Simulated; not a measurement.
# I (Fmmm): notebook

Runs on I. Level: PBEsol. Tasks: relaxation of cell and atoms.

Program: an electronic-structure code. These are calculated values, not measurements. Logs are shortened: lines on timing, memory, paths and dates and some standing lists are left out, and cuts for length are marked.

## 1. The structure

It takes space group Fmmm (No. 69, orthorhombic). Conventional cell: a = 4.384 Å, b = 4.731 Å, c = 7.820 Å, α = 90.00°, β = 90.00°, γ = 90.00°. I (site symmetry mmm) is surrounded by 4 I at 3.23 Å.

## 2. Relaxation of cell and atoms, PBEsol, target pressure 10 GPa, at which the enthalpy is minimised

Input file input.yaml:

```yaml
crystal:
  lattice:
    - [0.0, 2.3656004428, 3.9098401324]
    - [2.1922454667, 0.0, 3.9098401324]
    - [2.1922454667, 2.3656004428, 0.0]
  atoms:
    - { symbol: I, position: [0.0, 0.0, 0.0] }
kpoints:
  mp_grid: { grid: [9, 9, 9] }
scf:
  occupations: { method: fermi_dirac, width: 0.05 }
hamiltonian:
  xc: pbesol
  pseudopotentials: { kind: all_electron, lapw: { basis_error: 0.001 } }
output:
  forces: true
  stress: true
relax:
  f_tol: 0.02
  max_steps: 60
  cell: { p_target: 10 }
```

Potentials or basis: all-electron LAPW, scalar-relativistic.

The run is started by

```bash
> dft run input.yaml --threads 1 --pin off --max-ram 3072MiB --backend cpu --events-out ev --progress --plain --runs-dir out
```

Output:

```text
Warning: RAYON_NUM_THREADS=1 ignored (pool sized by the plan → 1); use --threads N
The last accepted step is kept in <dir> (removed where the run ends without a failure and the disk answers)
LAPW: plane waves up to 6.807 Å⁻¹, error target 1.0e-3 eV per atom; small_component_spin mean_spin; I in spheres of 1.564 Å, 25 of its electrons in bands, Dirac shells [] (how accurate: hamiltonian.pseudopotentials.lapw.basis_error, Limitations)
Engine: dft, x86_64-unknown-linux-gnu
Pseudopotentials: kind: all_electron
Pseudopotential: I, LAPW, valence charge 25, lapw/all_electron/scalar/gaussian/I, Koelling and Harmon's equation, gaussian nucleus
Functional definition: PBEsol
  exchange = pbesol_x
  correlation = pbesol_c
Crystal: 1 atoms, lattice volume = 40.553 Å³
Basis set: ecut = 176.54406412730808 eV, 205 PW (Γ), FFT grids on a1−a2, a2, a3, exchange–correlation at level 2
Bands: 17, of which v1, the nominal top of the filled ones, is band 13 counted from 1 (12 counted from 0)
Symmetry: 8 space group operations
Space group: Fmmm (ITA 69), of the structure as read, at distance tolerance 3.4e-5 Å
k-points: 125 of 729
Non-local potential: I, projectors of the file, none
Initial density: superposition of atomic densities (chi_scale 0.1, normalization cell)
Initial wavefunctions: plane waves of lowest kinetic energy (no species holds an atomic orbital)
Functional: x = pbesol(κ = 0.804, μ = 0.12345679012345678), c = pbesol(β = 0.046)
iter 1 solved again at ethr=1.78e-4 eV; its pass at ethr=1.00e-1 eV (dr2=4.46e-2 eV) is discarded
SCF iter   1: F=—  HF=-193561.229148 eV  |F-HF|=—  |Δ(HF+E_count)|=         —  Δρ=8.39e-3  dr2=4.43e-2  ethr=1.78e-4  ⟨swp⟩=3.0  Hψ=14079  notcnv=0
preconditioner: auto → LDOS  [metal: Δε(μ)=0.040 eV  Ē_g=13.081 eV  σ=0.050 eV  W_gap=0.19  n_scr=10 (ndim 8)  ℏωp=15.4 eV  f_vac=0.218  D(μ)=0.63/eV (n_scr^D=2)  β→1.0]
SCF iter   2: F=—  HF=-193561.197194 eV  |F-HF|=—  |Δ(HF+E_count)|=   3.20e-2  Δρ=2.91e-3  dr2=5.26e-3  ethr=1.77e-4  ⟨swp⟩=3.0  Hψ=6917  notcnv=0
iter 3 solved again at ethr=7.95e-8 eV; its pass at ethr=2.10e-5 eV (dr2=1.99e-5 eV) is discarded
SCF iter   3: F=—  HF=-193561.193846 eV  |F-HF|=—  |Δ(HF+E_count)|=   3.35e-3  Δρ=2.84e-4  dr2=1.99e-5  ethr=7.95e-8  ⟨swp⟩=2.0  Hψ=10907  notcnv=0
SCF iter   4: F=—  HF=-193561.194211 eV  |F-HF|=—  |Δ(HF+E_count)|=         —  Δρ=4.87e-5  dr2=4.46e-7  ethr=7.95e-8  ⟨swp⟩=2.9  Hψ=6021  notcnv=0
the basis was enlarged: its passes take 244.3 KiB over the memory plan, 1 of 1 planned eigensolver slots
SCF iter   5: F=—  HF=-193561.194187 eV  |F-HF|=—  |Δ(HF+E_count)|=   2.39e-5  Δρ=1.48e-5  dr2=5.61e-8  ethr=1.78e-9  ⟨swp⟩=3.0  Hψ=6258  notcnv=0
SCF iter   6: F=—  HF=-193561.194185 eV  |F-HF|=—  |Δ(HF+E_count)|=   2.56e-6  Δρ=3.83e-6  dr2=5.65e-9  ethr=2.24e-10  ⟨swp⟩=3.0  Hψ=6265  notcnv=0
SCF iter   7: F=-193561.194185 eV  HF=-193561.194185 eV  |F-HF|=1.08e-9  |Δ(HF+E_count)|=   8.74e-8  Δρ=6.71e-7  dr2=2.00e-10  ethr=2.26e-11  ⟨swp⟩=3.0  Hψ=6067  notcnv=0
SCF 1 converged in 7 iterations: F = -193561.194185 eV  dr2 = 2.00e-10
relax step   1: F+E_penalty+E_count = -193561.19418469 eV  Δ(F+E_penalty+E_count) = +0.000e0 eV  max|allowed force component| = 0.000e0 eV/Å  Δτ_max = 0.0000 Å  P = -1.387 GPa  Ω = 40.553 Å³  (7 SCF iters, accepted)
Crystal: 1 atoms, lattice volume = 35.455 Å³
Basis set: ecut = 193.0830752464678 eV, 205 PW (Γ), FFT grids on a1−a2, a2, a3, exchange–correlation at level 2
Initial density: handed on by an earlier stage of this run
Initial wavefunctions: those handed on with the density
iter 1 solved again at ethr=2.98e-6 eV; its pass at ethr=1.00e-1 eV (dr2=7.44e-4 eV) is discarded
SCF iter   1: F=—  HF=-193561.183202 eV  |F-HF|=—  |Δ(HF+E_count)|=         —  Δρ=1.20e-3  dr2=7.07e-4  ethr=2.98e-6  ⟨swp⟩=4.9  Hψ=12200  notcnv=0
[... 47 lines left out ...]
Crystal: 1 atoms, lattice volume = 27.873 Å³
Basis set: ecut = 226.68087784327017 eV, 205 PW (Γ), FFT grids on a1−a2, a2, a3, exchange–correlation at level 2
iter 1 solved again at ethr=2.17e-6 eV; its pass at ethr=1.00e-1 eV (dr2=5.41e-4 eV) is discarded
SCF iter   1: F=—  HF=-193560.999989 eV  |F-HF|=—  |Δ(HF+E_count)|=         —  Δρ=1.43e-3  dr2=5.27e-4  ethr=2.17e-6  ⟨swp⟩=5.0  Hψ=14842  notcnv=0
preconditioner: auto → Kerker (q_TF=auto, 2.679 Å⁻¹)  [metal: Δε(μ)=0.168 eV  Ē_g=14.574 eV  σ=0.050 eV  W_gap=0.49  n_scr=10 (ndim 8)  ℏωp=18.6 eV  f_vac=0.000  D(μ)=0.40/eV (n_scr^D=0)]
SCF iter   2: F=—  HF=-193560.999792 eV  |F-HF|=—  |Δ(HF+E_count)|=   1.97e-4  Δρ=8.16e-4  dr2=1.98e-4  ethr=2.11e-6  ⟨swp⟩=2.0  Hψ=5834  notcnv=0
preconditioner: auto → none  [insulator: Δε(μ)=0.175 eV  Ē_g=14.574 eV  σ=0.050 eV  W_gap=0.51  n_scr=10 (ndim 8)  ℏωp=18.6 eV  f_vac=0.000  D(μ)=0.41/eV (n_scr^D=0)  ε∞_Penn≈2.6]
iter 3 solved again at ethr=9.41e-9 eV; its pass at ethr=7.90e-7 eV (dr2=2.35e-6 eV) is discarded
SCF iter   3: F=—  HF=-193560.999728 eV  |F-HF|=—  |Δ(HF+E_count)|=   6.41e-5  Δρ=9.49e-5  dr2=2.34e-6  ethr=9.41e-9  ⟨swp⟩=2.0  Hψ=10060  notcnv=0
SCF iter   4: F=—  HF=-193560.999730 eV  |F-HF|=—  |Δ(HF+E_count)|=   1.51e-6  Δρ=1.45e-5  dr2=7.13e-8  ethr=9.36e-9  ⟨swp⟩=2.0  Hψ=5834  notcnv=0
SCF iter   5: F=-193560.999730 eV  HF=-193560.999730 eV  |F-HF|=1.57e-8  |Δ(HF+E_count)|=   4.73e-8  Δρ=2.64e-6  dr2=1.42e-9  ethr=2.85e-10  ⟨swp⟩=2.8  Hψ=5968  notcnv=0
SCF 6 converged in 5 iterations: F = -193560.999730 eV  dr2 = 1.42e-9
relax step   6: F+E_penalty+E_count = -193560.99972965 eV  Δ(F+E_penalty+E_count) = +4.008e-2 eV  max|allowed force component| = 0.000e0 eV/Å  Δτ_max = 0.0000 Å  P = +10.020 GPa  Ω = 27.873 Å³  (5 SCF iters, accepted)
Crystal: 1 atoms, lattice volume = 27.866 Å³
Basis set: ecut = 226.71708298475824 eV, 205 PW (Γ), FFT grids on a1−a2, a2, a3, exchange–correlation at level 2
iter 1 solved again at ethr=7.51e-7 eV; its pass at ethr=1.00e-1 eV (dr2=1.88e-4 eV) is discarded
SCF iter   1: F=—  HF=-193561.000441 eV  |F-HF|=—  |Δ(HF+E_count)|=         —  Δρ=8.87e-4  dr2=1.70e-4  ethr=7.51e-7  ⟨swp⟩=5.1  Hψ=14870  notcnv=0
preconditioner: auto → Kerker (q_TF=auto, 2.679 Å⁻¹)  [metal: Δε(μ)=0.119 eV  Ē_g=14.583 eV  σ=0.050 eV  W_gap=0.43  n_scr=10 (ndim 8)  ℏωp=18.6 eV  f_vac=0.000  D(μ)=0.40/eV (n_scr^D=0)]
SCF iter   2: F=—  HF=-193561.000381 eV  |F-HF|=—  |Δ(HF+E_count)|=   5.97e-5  Δρ=4.98e-4  dr2=5.74e-5  ethr=6.81e-7  ⟨swp⟩=2.0  Hψ=5830  notcnv=0
iter 3 solved again at ethr=2.22e-8 eV; its pass at ethr=2.29e-7 eV (dr2=5.55e-6 eV) is discarded
SCF iter   3: F=—  HF=-193561.000370 eV  |F-HF|=—  |Δ(HF+E_count)|=   1.05e-5  Δρ=1.45e-4  dr2=5.53e-6  ethr=2.22e-8  ⟨swp⟩=2.0  Hψ=10037  notcnv=0
SCF iter   4: F=-193561.000372 eV  HF=-193561.000372 eV  |F-HF|=4.26e-8  |Δ(HF+E_count)|=   1.56e-6  Δρ=1.85e-5  dr2=5.67e-8  ethr=2.21e-8  ⟨swp⟩=2.0  Hψ=5830  notcnv=0
SCF 7 converged in 4 iterations: F = -193561.000372 eV  dr2 = 5.67e-8
relax step   7: F+E_penalty+E_count = -193561.00037201 eV  Δ(F+E_penalty+E_count) = -6.424e-4 eV  max|allowed force component| = 0.000e0 eV/Å  Δτ_max = 0.0000 Å  P = +10.069 GPa  Ω = 27.866 Å³  (4 SCF iters, accepted)
[... 10 lines left out ...]
relax step   8: F+E_penalty+E_count = -193561.00795465 eV  Δ(F+E_penalty+E_count) = -7.583e-3 eV  max|allowed force component| = 0.000e0 eV/Å  Δτ_max = 0.0000 Å  P = +9.947 GPa  Ω = 27.986 Å³  (4 SCF iters, accepted)
Crystal: 1 atoms, lattice volume = 27.940 Å³
Basis set: ecut = 226.31705023137457 eV, 205 PW (Γ), FFT grids on a1−a2, a2, a3, exchange–correlation at level 2
iter 1 solved again at ethr=2.11e-8 eV; its pass at ethr=1.00e-1 eV (dr2=5.27e-6 eV) is discarded
SCF iter   1: F=—  HF=-193561.005120 eV  |F-HF|=—  |Δ(HF+E_count)|=         —  Δρ=4.12e-5  dr2=4.51e-7  ethr=2.11e-8  ⟨swp⟩=5.4  Hψ=13410  notcnv=0
preconditioner: auto → Kerker (q_TF=auto, 2.678 Å⁻¹)  [metal: Δε(μ)=0.111 eV  Ē_g=14.572 eV  σ=0.050 eV  W_gap=0.40  n_scr=10 (ndim 8)  ℏωp=18.6 eV  f_vac=0.000  D(μ)=0.39/eV (n_scr^D=0)]
SCF iter   2: F=—  HF=-193561.005120 eV  |F-HF|=—  |Δ(HF+E_count)|=   3.70e-8  Δρ=2.61e-5  dr2=2.08e-7  ethr=1.81e-9  ⟨swp⟩=2.0  Hψ=5830  notcnv=0
SCF iter   3: F=-193561.005121 eV  HF=-193561.005121 eV  |F-HF|=7.13e-9  |Δ(HF+E_count)|=   2.90e-8  Δρ=7.94e-6  dr2=2.51e-8  ethr=8.32e-10  ⟨swp⟩=2.0  Hψ=5830  notcnv=0
SCF 9 converged in 3 iterations: F = -193561.005121 eV  dr2 = 2.51e-8
relax step   9: F+E_penalty+E_count = -193561.00512050 eV  Δ(F+E_penalty+E_count) = +2.834e-3 eV  max|allowed force component| = 0.000e0 eV/Å  Δτ_max = 0.0000 Å  P = +9.999 GPa  Ω = 27.940 Å³  (3 SCF iters, accepted)
Basis set: ecut = 226.31705023137457 eV, 219 PW (Γ), FFT grids on a1−a2, a2, a3, exchange–correlation at level 2
iter 1 solved again at ethr=1.37e-10 eV; its pass at ethr=1.00e-1 eV (dr2=3.43e-8 eV) is discarded
SCF iter   1: F=—  HF=-193561.005631 eV  |F-HF|=—  |Δ(HF+E_count)|=         —  Δρ=1.63e-5  dr2=2.49e-8  ethr=1.37e-10  ⟨swp⟩=6.8  Hψ=16772  notcnv=0
SCF iter   2: F=-193561.005632 eV  HF=-193561.005631 eV  |F-HF|=1.19e-7  |Δ(HF+E_count)|=   2.70e-7  Δρ=9.35e-6  dr2=1.23e-8  ethr=9.98e-11  ⟨swp⟩=2.0  Hψ=5830  notcnv=0
SCF 10 converged in 2 iterations: F = -193561.005632 eV  dr2 = 1.23e-8
relax step  10: F+E_penalty+E_count = -193561.00563152 eV  Δ(F+E_penalty+E_count) = -5.110e-4 eV  max|allowed force component| = 0.000e0 eV/Å  Δτ_max = 0.0000 Å  P = +9.992 GPa  Ω = 27.940 Å³  stress off target by 2.81e-2 GPa  SCF on the basis re-selected at this cell (its energy is not comparable with the rows above)  (2 SCF iters)
basis re-selected at this cell: Δ(F+E_penalty+E_count) = -5.110e-4 eV, ΔP = -0.007 GPa vs the last step (what re-selecting the basis moved, after the strain that the cell walked since its last selection, with what the two solves' SCF thresholds leave and, on support functions, any second-order correction that the steps lacked; it is no measure of the basis error at this ecutwfc). This SCF's stress stands 2.81e-2 GPa from its target on what of the cell is left free (relax.cell.stress_tol is 5.00e-2 GPa) and its largest allowed force component is 0.00e0 eV/Å (relax.f_tol is 2.00e-2 eV/Å): within both
SCF converged after 2 iterations
Free energy (F): -193561.005632 eV
Harris-Foulkes:  -193561.005631 eV  (|F-HF|=1.19e-7)
Internal energy: -193561.002313 eV  (E = F + TS)
E sigma→0 (E₀):  -193561.003972 eV
Entropy (-TS):   -0.003319 eV (-3.319 meV/atom)
Fermi energy:    13.833778 eV
--- Per-component energies (eV) ---
  E_band       = -1242.549225
  E_kinetic    = 204847.399250
  E_xc         = -4859.869890
  E_electrostatic = -393548.531673  (all electrons and nuclei)
  E_smearing   = -0.003319  (= −TS)
  E_closure    = 0.000000  (closes the sum)
  E_atoms      = -193559.551800  (free atoms, spherical and without spin; not in F)
  Σ components = -193561.005632   (vs F -193561.005632, Δ=0.00e0)
  Basis errors (estimates in eV, not in F): energy 9.4e-4 per atom: plane waves 9.1e-4 (5.1e-4 summed), levels above the bands 2.0e-84, relativity 1.6e-8, radial functions 2.7e-5, core shells 2.9e-9; eigenvalues (radial functions only) 1.9e-5; not estimated: angular momenta, meshes, grids; target (lapw.basis_error) 1.0e-3; muffin-tin radii I 1.382 Å
--- Forces (eV/Å), atoms counted from 1 ---
  atom   1  I     -0.00000000    -0.00000000    -0.00000000
  max |Σ_I F_I| component: 1.38e-30 eV/Å
--- Stress (GPa, compression-positive) ---
       10.011064       0.000000      -0.000000
        0.000000       9.993498      -0.000000
       -0.000000      -0.000000       9.971885
  P = ⅓ Tr σ = 9.9921 GPa (99.921 kbar)
--- Relaxed structure (9 steps of the walk, 9 accepted, 1 SCFs on fresh bases) ---
  F+E_penalty+E_count = -193561.00563152 eV   max|allowed force component| = 0.000e0 eV/Å   (the final SCF, on the basis selected at the relaxed cell)
  cell:  # Å, volume = 27.9398 Å³
    - [-2.0134708904918347e-32, 2.1537262061427875, 3.01707876229231]
    - [2.1498898155515405, -6.899730419633773e-17, 3.01707876229231]
    - [2.1498898155515405, 2.1537262061427875, -4.174596603229211e-17]
  atoms:
    - { symbol: I, position: [0.0, 0.0, 0.0] }
```

Wall time 2.4 min (1 thread of Intel Xeon at 2.50GHz (Skylake/Cascade Lake), shared host); peak memory 0.33 GiB.

What came out:

* Free energy: -193561.0056 eV
* Relaxed volume: 27.94 Å³/atom
* Relaxed cell: a = 3.707 Å, b = 3.705 Å, c = 3.043 Å, α = 65.80°, β = 65.72°, γ = 48.48°
* Space group after relaxing (to 0.05 Å): I4/mmm (No. 139)
* Energy change on relaxing (the enthalpy is what falls): +188.6 meV/atom
* Ionic steps: 10
* Pressure after relaxing: 10.0 GPa

Step by step:
```
step  energy change (eV)  largest force (eV/Å)  volume (Å³)
   1              0.0000                0.0000        40.55
   2              0.0118                0.0000        35.46
   3              0.0653                0.0000        32.41
   4              0.0859                0.0000        30.69
   5              0.1544                0.0000        28.74
   6              0.1945                0.0000        27.87
   7              0.1938                0.0000        27.87
   8              0.1862                0.0000        27.99
   9              0.1891                0.0000        27.94
  10              0.1886                0.0000        27.94
```

Final structure:
```yaml
crystal:
  lattice:
    - [0.00000, 2.15373, 3.01708]
    - [2.14989, 0.00000, 3.01708]
    - [2.14989, 2.15373, 0.00000]
  atoms:
    - { symbol: I, position: [0.00000, 0.00000, 0.00000] }
```

Caveat: the volume moved by over 15 %.

(Continued in part 2 of 2.)
